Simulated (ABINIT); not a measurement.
# BiO (R3m) in ABINIT: single point with LDA

Aim: the single point of BiO with LDA.

All numbers are computed with ABINIT 10.8.3 (patched build); they aren't measurements. Logs are shortened: lines on timing, memory, paths and dates and some standing lists are left out, and cuts for length are marked. The log counts tension as positive stress, the text compression.

### Step 1. The structure

Symmetry: R3m, No. 160, trigonal system. Conventional cell: a = 4.000 Å, b = 4.000 Å, c = 9.367 Å, α = 90.00°, β = 90.00°, γ = 120.00°. Bi (site symmetry 3m) is surrounded by 4 O at 2.41 to 2.44 Å. O (site symmetry 3m) is surrounded by 4 Bi at 2.41 to 2.44 Å.

The cell comes from a database or a generator and needn't be the stable form of this composition.

### Step 2. Single point, LDA

run.abi

```
pp_dirpath "./"
pseudos "Bi.upf, O.upf"

acell 7.3387894634 7.3387894634 7.3387894634
rprim
     0.5149705604     0.2973183917     0.8039944626
    -0.5149705604     0.2973183917     0.8039944626
     0.0000000000    -0.5946367834     0.8039944626
ntypat 2
znucl 83 8
natom 2
typat 1 2
xred
     0.0072720000     0.0072720000     0.0072720000
     0.2677280000     0.2677280000     0.2677280000

ecut 42.0

kptopt 1
ngkpt 6 6 6
nshiftk 1
shiftk 0.0 0.0 0.0

ixc 7

nband 19
occopt 3
tsmear 0.05 eV

nstep 100
tolvrs 1.0e-10

iomode 3
prtwf 0
prteig 0
prtebands 0
prtvol 2
prtden 1
prtvha 1
prtvclmb 1
prtpot 1
prtelf 1
```

Potentials or basis: PseudoDojo NC SR LDA v0.4 stringent.

Launch:

```
mpirun --bind-to none -np 4 abinit run.abi > log 2>&1
```

run.abo:

```text
.Version 10.8.3 of ABINIT
 Symmetries : space group R3 m (#160); Bravais hR (rhombohedral)
================================================================================
 Values of the parameters that define the memory need of the present run
     intxc =       0    ionmov =       0      iscf =       7    lmnmax =       6
     lnmax =       6     mgfft =      45  mpssoang =       3    mqgrid =    3001
     natom =       2  nloc_mem =       1    nspden =       1   nspinor =       1
    nsppol =       1      nsym =       6    n1xccc =    2501    ntypat =       2
    occopt =       3   xclevel =       1
       mpw =        3818          nfft =       91125          nkpt =          32
================================================================================
================================================================================

--------------------------------------------------------------------------------
------------- Echo of variables that govern the present computation ------------
--------------------------------------------------------------------------------
 -outvars: echo values of preprocessed input variables --------
            acell      7.3387894634E+00  7.3387894634E+00  7.3387894634E+00 Bohr
              amu      2.08980370E+02  1.59994000E+01
             ecut      4.20000000E+01 Hartree
              ixc           7
         kptrlatt        6    0    0      0    6    0      0    0    6
          kptrlen      4.40327368E+01
            natom           2
            nband          19
            ngfft          45      45      45
             nkpt          32
            nstep         100
             nsym           6
           ntypat           2
           occopt           3
        prtebands           0
           prteig           0
           prtelf           1
           prtpot           1
         prtvclmb           1
           prtvha           1
           prtvol           2
            prtwf           0
            rprim      5.1497056040E-01  2.9731839170E-01  8.0399446260E-01
                      -5.1497056040E-01  2.9731839170E-01  8.0399446260E-01
                       0.0000000000E+00 -5.9463678340E-01  8.0399446260E-01
          spgroup         160
           tolvrs      1.00000000E-10
           tsmear      1.83746611E-03 Hartree
            typat      1  2
           xangst     -2.4954431741E-18 -6.1386096271E-19  6.8116722604E-02
                      -5.2114156868E-17  1.0816879723E-17  2.5078044430E+00
            xcart     -4.7157041619E-18 -1.1600290989E-18  1.2872195032E-01
                      -9.8481483762E-17  2.0440940214E-17  4.7390635746E+00
             xred      7.2720000000E-03  7.2720000000E-03  7.2720000000E-03
                       2.6772800000E-01  2.6772800000E-01  2.6772800000E-01
            znucl       83.00000    8.00000

================================================================================

 chkinp: Checking input parameters for consistency.

================================================================================
== DATASET  1 ==================================================================

--- !DatasetInfo
iteration_state: {dtset: 1, }
dimensions: {natom: 2, nkpt: 32, mband: 19, nsppol: 1, nspinor: 1, nspden: 1, mpw: 3818, }
cutoff_energies: {ecut:  42.0, pawecutdg:  -1.0, }
electrons: {nelect:   2.90000000E+01, charge:   0.00000000E+00, occopt:   3.00000000E+00, tsmear:   1.83746611E-03, }
meta: {optdriver: 0, ionmov: 0, optcell: 0, iscf: 7, paral_kgb: 0, }
...

 Exchange-correlation functional for the present dataset will be:
  LDA: Perdew-Wang 92 LSD fit to Ceperley-Alder data - ixc=7
  J.P.Perdew and Y.Wang, PRB 45, 13244 (1992)

 Real(R)+Recip(G) space primitive vectors, cartesian coordinates (Bohr,Bohr^-1):
 R(1)=  3.7792605  2.1819571  5.9003461  G(1)=  0.1323010  0.0763840  0.0564939
 R(2)= -3.7792605  2.1819571  5.9003461  G(2)= -0.1323010  0.0763840  0.0564939
 R(3)=  0.0000000 -4.3639142  5.9003461  G(3)=  0.0000000 -0.1527681  0.0564939
 Unit cell volume ucvol=  2.9193205E+02 bohr^3
 Angles (23,13,12)=  6.19909744E+01  6.19909744E+01  6.19909744E+01 degrees

 getcut: wavevector=  0.0000  0.0000  0.0000  ngfft=  45  45  45
         ecut(hartree)=     42.000   => boxcut(ratio)=   2.05558

--- Pseudopotential description ------------------------------------------------
- pspini: atom type   1  psp file is ./Bi.upf
12 -1012 2 -1 1454                            pspcod,pspxc,lmax,lloc,mmax
     nproj     2     2     2

- pspini: atom type   2  psp file is ./O.upf
12 -1012 2 -1 926                             pspcod,pspxc,lmax,lloc,mmax
     nproj     2     2     1

   1.00769439E+03                                ecore*ucvol(ha*bohr**3)
--------------------------------------------------------------------------------

[... 69 lines left out ...]
force_length_stats: {min:   1.54982241E-03, max:   1.54982241E-03, mean:   1.54982241E-03, }
...

 Integrated electronic density in atomic spheres:
 ------------------------------------------------
 Atom  Sphere_radius  Integrated_density
    1        2.00000         18.65733856
    2        2.00000          5.97217238
================================================================================

 ----iterations are completed or convergence reached----

 Mean square residual over all n,k,spin=   99.112E-09; max=  45.237E-06
   0.0000  0.0000  0.0000    1  4.28136E-08 kpt; spin; max resid(k); each band:
  4.73E-15 2.44E-15 2.46E-15 6.87E-15 1.11E-15 1.21E-15 2.51E-15 1.28E-15
  1.30E-15 3.51E-15 2.74E-15 5.79E-16 6.62E-16 2.95E-15 5.33E-16 5.67E-16
  9.61E-16 1.14E-15 4.28E-08
   0.1667  0.0000  0.0000    1  4.05089E-06 kpt; spin; max resid(k); each band:
  4.71E-15 2.43E-15 2.52E-15 6.87E-15 1.15E-15 1.49E-15 2.28E-15 1.04E-15
  1.57E-15 3.52E-15 2.49E-15 7.53E-16 9.56E-16 3.13E-15 9.43E-16 7.33E-16
  1.16E-15 1.52E-15 4.05E-06
   0.3333  0.0000  0.0000    1  1.66170E-11 kpt; spin; max resid(k); each band:
  4.68E-15 2.39E-15 2.57E-15 6.88E-15 1.37E-15 2.14E-15 1.78E-15 3.49E-16
  2.09E-15 3.49E-15 1.83E-15 1.03E-15 1.41E-15 3.38E-15 1.09E-15 1.42E-15
  9.48E-16 6.98E-16 1.66E-11
   0.5000  0.0000  0.0000    1  3.59215E-10 kpt; spin; max resid(k); each band:
  4.67E-15 2.38E-15 2.60E-15 6.88E-15 1.47E-15 2.32E-15 1.69E-15 1.42E-16
  2.18E-15 3.42E-15 1.47E-15 1.21E-15 9.55E-16 3.68E-15 1.11E-15 1.49E-15
  1.00E-15 5.34E-16 3.59E-10
   0.1667  0.1667  0.0000    1  6.87351E-15 kpt; spin; max resid(k); each band:
[... 96 lines left out ...]
  4.64E-15 2.40E-15 2.53E-15 6.83E-15 1.95E-15 1.35E-15 3.55E-16 2.24E-15
  2.11E-15 3.71E-15 2.01E-15 2.16E-15 1.25E-15 2.55E-15 1.99E-15 2.56E-15
  1.29E-15 7.13E-16 1.05E-05
   0.5000  0.5000  0.3333    1  2.64041E-14 kpt; spin; max resid(k); each band:
  4.64E-15 2.49E-15 2.44E-15 6.83E-15 2.63E-15 6.30E-16 1.08E-16 2.31E-15
  2.23E-15 3.86E-15 2.91E-15 2.15E-15 1.00E-15 2.25E-15 3.30E-15 1.92E-15
  1.07E-15 9.55E-16 2.64E-14
  -0.3333  0.5000  0.3333    1  1.76504E-13 kpt; spin; max resid(k); each band:
  4.64E-15 2.41E-15 2.45E-15 6.84E-15 2.23E-15 7.65E-16 9.55E-16 1.87E-15
  2.18E-15 3.75E-15 2.30E-15 2.24E-15 1.27E-15 2.39E-15 2.73E-15 1.55E-15
  1.76E-15 1.04E-15 1.77E-13
   0.5000  0.5000  0.5000    1  3.81610E-11 kpt; spin; max resid(k); each band:
  4.64E-15 2.46E-15 2.46E-15 6.82E-15 3.03E-15 1.42E-16 2.71E-16 2.23E-15
  2.24E-15 3.87E-15 3.29E-15 2.24E-15 9.08E-16 1.01E-15 3.66E-15 8.53E-16
  8.53E-16 7.31E-16 3.82E-11
 reduced coordinates (array xred) for    2 atoms
       0.007272000000      0.007272000000      0.007272000000
       0.267728000000      0.267728000000      0.267728000000
 rms dE/dt=  9.1445E-03; max dE/dt=  9.1444E-03; dE/dt below (all hartree)
    1      -0.009144531663     -0.009144531663     -0.009144531663
    2       0.009144445580      0.009144445580      0.009144445580

 cartesian coordinates (angstrom) at end:
    1     -0.00000000000000    -0.00000000000000     0.06811672260402
    2     -0.00000000000000     0.00000000000000     2.50780444297721

 cartesian forces (hartree/bohr) at end:
    1      0.00000000000000     0.00000000000000     0.00154982241391
    2     -0.00000000000000    -0.00000000000000    -0.00154982241391
 frms,max,avg= 8.9479039E-04 1.5498224E-03   0.000E+00  0.000E+00  7.295E-09 h/b

 cartesian forces (eV/Angstrom) at end:
    1      0.00000000000000     0.00000000000000     0.07969507279865
    2     -0.00000000000000    -0.00000000000000    -0.07969507279865
 frms,max,avg= 4.6011972E-02 7.9695073E-02   0.000E+00  0.000E+00  3.751E-07 e/A
 length scales=  7.338789463400  7.338789463400  7.338789463400 bohr
              =  3.883520137012  3.883520137012  3.883520137012 angstroms
 Fermi (or HOMO) energy (hartree) =   0.28798   Average Vxc (hartree)=  -0.38635
 Eigenvalues (hartree) for nkpt=  32  k points:
 kpt#   1, nband= 19, wtk=  0.00463, kpt=  0.0000  0.0000  0.0000 (reduced coord)
  -5.38840   -3.10772   -3.10772   -3.10749   -0.58307   -0.58307   -0.58248   -0.58138
  -0.58138   -0.42387   -0.09119    0.12729    0.12729    0.13669    0.36236    0.36236
   0.37348    0.48367    0.65239
      occupation numbers for kpt#   1
   2.00000    2.00000    2.00000    2.00000    2.00000    2.00000    2.00000    2.00000
   2.00000    2.00000    2.00000    2.00000    2.00000    2.00000    0.00000    0.00000
   0.00000    0.00000    0.00000
 kpt#   2, nband= 19, wtk=  0.02778, kpt=  0.1667  0.0000  0.0000 (reduced coord)
  -5.38840   -3.10773   -3.10772   -3.10749   -0.58361   -0.58284   -0.58228   -0.58135
  -0.58129   -0.41779   -0.10162    0.12197    0.12799    0.13187    0.32006    0.37088
   0.37536    0.53954    0.62710
      occupation numbers for kpt#   2
   2.00000    2.00000    2.00000    2.00000    2.00000    2.00000    2.00000    2.00000
   2.00000    2.00000    2.00000    2.00000    2.00000    2.00000    0.00000    0.00000
   0.00000    0.00000    0.00000
 kpt#   3, nband= 19, wtk=  0.02778, kpt=  0.3333  0.0000  0.0000 (reduced coord)
[... 224 lines left out ...]
  -5.38840   -3.10773   -3.10773   -3.10749   -0.58594   -0.58222   -0.58157   -0.58109
  -0.58050   -0.38894   -0.13117    0.06003    0.08466    0.18002    0.29609    0.31609
   0.39033    0.52690    0.63184
      occupation numbers for kpt#  31
   2.00000    2.00000    2.00000    2.00000    2.00000    2.00000    2.00000    2.00000
   2.00000    2.00000    2.00000    2.00000    2.00000    2.00000    0.02393    0.00000
   0.00000    0.00000    0.00000
 kpt#  32, nband= 19, wtk=  0.00463, kpt=  0.5000  0.5000  0.5000 (reduced coord)
  -5.38840   -3.10773   -3.10773   -3.10750   -0.58554   -0.58258   -0.58258   -0.58039
  -0.58039   -0.39512   -0.12182    0.09824    0.10763    0.10763    0.30313    0.37020
   0.37020    0.52055    0.64134
      occupation numbers for kpt#  32
   2.00000    2.00000    2.00000    2.00000    2.00000    2.00000    2.00000    2.00000
   2.00000    2.00000    2.00000    2.00000    2.00000    2.00000    0.00053    0.00000
   0.00000    0.00000    0.00000
 Total charge density [el/Bohr^3]
)     Maximum=    2.5323E+00  at reduced coord.    0.0444    0.0444    0.0444
)Next maximum=    2.5258E+00  at reduced coord.    0.0000    0.0444    0.9111
)     Minimum=    2.4197E-03  at reduced coord.    0.5111    0.5111    0.5111
)Next minimum=    2.4246E-03  at reduced coord.    0.5333    0.5111    0.5111
   Integrated=    2.9000E+01

--- !EnergyTerms
iteration_state     : {dtset: 1, }
comment             : Components of total free energy in Hartree
kinetic             :  7.58233689256101E+01
hartree             :  7.33309528043541E+01
xc                  : -3.94796004220026E+01
Ewald energy        : -1.33541132264206E+02
psp_core            :  3.45181149934778E+00
local_psp           : -2.38555095817079E+02
non_local_psp       :  1.03145215990434E+01
internal            : -2.48655173674933E+02
'-kT*entropy'       : -3.65124821667774E-04
total_energy        : -2.48655538799755E+02
total_energy_eV     : -6.76626190848264E+03
band_energy         : -3.53338573614550E+01
...

 Cartesian components of stress tensor (hartree/bohr^3)
  sigma(1 1)=  1.83499133E-04  sigma(3 2)=  0.00000000E+00
  sigma(2 2)=  1.83499131E-04  sigma(3 1)=  0.00000000E+00
  sigma(3 3)=  1.75331015E-04  sigma(2 1)=  0.00000000E+00

-Cartesian components of stress tensor (GPa)         [Pressure= -5.3186E+00 GPa]
- sigma(1 1)=  5.39873088E+00  sigma(3 2)=  0.00000000E+00
- sigma(2 2)=  5.39873082E+00  sigma(3 1)=  0.00000000E+00
- sigma(3 3)=  5.15841654E+00  sigma(2 1)=  0.00000000E+00

== END DATASET(S) ==============================================================
================================================================================

 -outvars: echo values of variables after computation  --------
            acell      7.3387894634E+00  7.3387894634E+00  7.3387894634E+00 Bohr
           etotal     -2.4865553880E+02
            fcart      7.8536571784E-20  8.5944477683E-20  1.5498224139E-03
                      -7.8536571784E-20 -8.5944477683E-20 -1.5498224139E-03
            rprim      5.1497056040E-01  2.9731839170E-01  8.0399446260E-01
                      -5.1497056040E-01  2.9731839170E-01  8.0399446260E-01
                       0.0000000000E+00 -5.9463678340E-01  8.0399446260E-01
           strten      1.8349913305E-04  1.8349913076E-04  1.7533101453E-04
                       0.0000000000E+00  0.0000000000E+00  0.0000000000E+00
           xangst     -2.4954431741E-18 -6.1386096271E-19  6.8116722604E-02
                      -5.2114156868E-17  1.0816879723E-17  2.5078044430E+00
             xred      7.2720000000E-03  7.2720000000E-03  7.2720000000E-03
                       2.6772800000E-01  2.6772800000E-01  2.6772800000E-01
 Calculation completed.
```

Run time: 37 s. Hardware: 4 MPI ranks of Intel Xeon 6975P-C (Granite Rapids), shared host; peak memory 0.28 GiB.

Results:

```
Free energy                                           : -6766.2619 eV
Pressure                                              : -5.3 GPa
Largest force                                         : 0.080 eV/Å
Band gap on the k mesh                                : none (metal or under the smearing width)
Valence electrons inside the program's atomic spheres : Bi 18.66; O 5.97
```

Forces in eV/Å, atoms in the order of the input:
```
Bi   0.000  0.000  0.080
O    0.000  0.000 -0.080
```

Caveat: spin-orbit coupling is left out, which moves the levels of the heavy elements; an odd number of electrons without spin polarisation forces a metal; a magnetic or distorted state may lie lower.
